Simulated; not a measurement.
**Na3BrO: a single-point run**

Wanted: a converged single-point run for Na3BrO, and a check of what comes out. The structure is shown as the input types it.

Computed with an electronic-structure code (density functional or hybrid calculation with the settings of its input, plane waves (as first typed), unless a step's input says otherwise).

**1. Starting point**

Symmetry: Pm-3m, No. 221, cubic system. The conventional cell has a = 4.536 Å, b = 4.536 Å, c = 4.536 Å, α = 90.00°, β = 90.00°, γ = 90.00°. Na (site symmetry 4/mmm) has 2 O at 2.27 Å and 8 Na at 3.21 Å and 4 Br at 3.21 Å in its first shell of neighbours. Br (site symmetry m-3m) has 12 Na at 3.21 Å in its first shell of neighbours. Around O (site symmetry m-3m) lie 6 Na at 2.27 Å.

Structure file:

```cif
data_structure
_symmetry_space_group_name_H-M 'P 1'
_symmetry_Int_Tables_number 1
_cell_length_a 4.5358
_cell_length_b 4.5358
_cell_length_c 4.5358
_cell_angle_alpha 90.000
_cell_angle_beta 90.000
_cell_angle_gamma 90.000
_cell_volume 93.32
loop_
_atom_site_label
_atom_site_type_symbol
_atom_site_fract_x
_atom_site_fract_y
_atom_site_fract_z
_atom_site_occupancy
Na1 Na 0.00000 0.50000 0.50000 1
Na2 Na 0.50000 0.00000 0.50000 1
Na3 Na 0.50000 0.50000 0.00000 1
Br1 Br 0.00000 0.00000 0.00000 1
O1 O 0.50000 0.50000 0.50000 1
```

**2. The calculation**

Contents of input.yaml:

```yaml
crystal:
  lattice:
    - [4.5358143233, 0.0, 0.0]
    - [0.0, 4.5358143233, 0.0]
    - [0.0, 0.0, 4.5358143233]
  atoms:
    - { symbol: Na, position: [0.0, 0.5, 0.5] }
    - { symbol: Na, position: [0.5, 0.0, 0.5] }
    - { symbol: Na, position: [0.5, 0.5, 0.0] }
    - { symbol: Br, position: [0.0, 0.0, 0.0] }
    - { symbol: O, position: [0.5, 0.5, 0.5] }
kpoints:
  mp_grid: { grid: [4, 4, 4] }
hamiltonian:
  xc: r2scan
scf:
  occupations: { method: fixed }
  n_extra_bands: 5
  max_iter: 80
output:
  forces: true
  stress: true
  eigenvalues: true
basis:
  ecutrho_ratio: 2
```

Started as:

```sh
$ dft run input.yaml --threads 4 --pin off --max-ram 4608MiB --backend cpu --events-out ev --progress --plain --runs-dir out
```

**Question.** How will this run end, and is anything wrong with its input?

The program finished normally, with warnings (cutoff below recommended). Its log warns: «basis.ecutrho_ratio = 2 (ecutrho = 1000 eV) is below the records' recommended 2000 eV»

In the input, basis.ecutrho_ratio is 2. The density cutoff must be at least four times the energy cutoff of the waves.

Run again and compare: delete basis.ecutrho_ratio (the default then holds).

Run times: of two timed runs behind this (inputs of 5 atoms), the shorter needed 1.5 s of wall time and the longer 1.7 s, on 4 threads of Intel Xeon Platinum 8259CL (Skylake/Cascade Lake). Among them: r2SCAN single point, 1.7 s. The hosts were shared, and the program was a development build.
